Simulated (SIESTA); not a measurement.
Crystal: ZrO2.

```
Zr O
1.0
     5.26000    0.00000    0.00000
     0.00000    5.06800    0.00000
     0.00000    0.00000    5.07700
Zr O
4 8
Direct
  0.53000 0.73300 0.25000
  0.47000 0.26700 0.75000
  0.03000 0.26700 0.25000
  0.97000 0.73300 0.75000
  0.72900 0.46300 0.50000
  0.27100 0.53700 0.00000
  0.22900 0.53700 0.50000
  0.77100 0.46300 0.00000
  0.86100 0.93200 0.39400
  0.13900 0.06800 0.89400
  0.36100 0.06800 0.39400
  0.63900 0.93200 0.89400
```

Measurements of this composition are mostly on another form, of space group No. 14.

Base run:

```yaml
Program: SIESTA 5.4.2
Functional: PBE
Potentials_or_basis: PseudoDojo 0.4 standard (PBE files)
Basis: DZDP (energy shift 0.003 Ry; two zetas on semicore shells)
Grid_cutoff: 800 Ry
Energy_shift: 0.003 Ry
k_mesh: 4 × 4 × 4
Occupations: fermi-dirac, width 0.05 eV
Spin: no spin polarisation
```

Its results: band gap on the k mesh 3.72 eV, indirect (least direct gap 3.86 eV); pressure 11.1 GPa; largest force 0.287 eV/Å.

**Question.** The run is repeated on the same cell with these changes: basis from DZDP (energy shift 0.003 Ry; two zetas on semicore shells) to TZP (energy shift 0.003 Ry; two zetas on semicore shells). What comes out?

**Answer.** Band gap on the k mesh 3.72 eV, indirect (least direct gap 3.84 eV); pressure 9.7 GPa; largest force 0.233 eV/Å.

Caveats: the basis of atomic orbitals isn't converged, which shifts pressures, moduli and gaps.

Run times: two timed runs behind this (PBE band structure; inputs of 12 atoms) took 5.8 min of wall time each, on one thread of Intel Xeon Platinum 8488C (Sapphire Rapids). Launch command: `siesta < ZrO2.fdf > ZrO2.out 2>&1`. The hosts were shared, so the times are rough.
